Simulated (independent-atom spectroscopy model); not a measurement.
Cs₂SnI₆: electron backscattering and penetration

Material: Cs₂SnI₆, density 4.839 g/cm³ (from a cell in the Crystallography Open Database). Monte Carlo simulation with 6000 electron tracks, free-atom Dirac elastic cross sections and the Joy-Luo stopping power; no straggling, secondaries or channelling.

Beam tilt 70° from the normal.

```tsv
beam (keV)	backscatter coefficient	mean exit energy / beam energy	depth holding 99 % of tracks (nm)	median deposition depth (nm)	radius holding 90 % of exits (nm)
5	0.64	0.81	200	47	120
7	0.64	0.83	340	81	190
20	0.65	0.85	1800	450	960
```

Run: 0.87 s of CPU time on 1 thread of Intel(R) Xeon(R) Processor @ 2.60GHz (shared host), peak memory 0.87 GiB.
